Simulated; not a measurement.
The system is FeNi (Tetrataenite).

```
Ni Fe
1.0
     2.53300    0.00000    0.00000
     0.00000    2.53300    0.00000
     0.00000    0.00000    3.58200
Ni Fe
1 1
Cartesian
  1.2665 1.2665 1.7910
  0.0000 0.0000 0.0000
```

```yaml
Program: an electronic-structure code
Task: relaxation of cell and atoms
Functional: PBEsol
Potentials_or_basis: all-electron LAPW, scalar-relativistic
Basis_error_allowed: 0.001 eV/atom
k_mesh: 10 × 10 × 8
Occupations: fermi-dirac, width 0.05 eV
Spin: collinear spin, ferromagnetic start
Starting_moments: "[1.0, 3.0] μB"
```

At the start: volume 11.49 Å³/atom.

**Question.** How do energy, volume and symmetry change on relaxing?

**Answer.** Over 5 steps the energy falls by 26.5 meV/atom and the volume is 10.81 Å³/atom (-6.0 %); space group P4/mmm (No. 123, to 0.05 Å); moment 3.25 μB per cell.

The path:
| step | energy change (eV) | largest force (eV/Å) | volume (Å³) |
| --- | --- | --- | --- |
| 1 | 0.0000 | 0.0000 | 22.98 |
| 2 | -0.0439 | 0.0000 | 22.16 |
| 3 | -0.0528 | 0.0000 | 21.54 |
| 4 | -0.0529 | 0.0000 | 21.61 |
| 5 | -0.0529 | 0.0000 | 21.61 |

Final structure:
```
Ni Fe
1.0
     2.48084    0.00000    0.00000
     0.00000    2.48084    0.00000
     0.00000    0.00000    3.51142
Ni Fe
1 1
Direct
  0.50000 0.50000 0.50000
  0.00000 0.00000 0.00000
```

Run time: the PBEsol cell relaxation behind this (2 atoms in its input) took 6.4 min (wall time) on 2 threads of Intel Xeon at 2.5 GHz (Skylake/Cascade Lake), with a peak memory of 0.76 GiB. The command was `dft run input.yaml --threads 2 --pin off --max-ram 6144MiB --backend cpu --events-out ev --progress --plain --runs-dir out`. The host was shared with other jobs. The program was a development build.
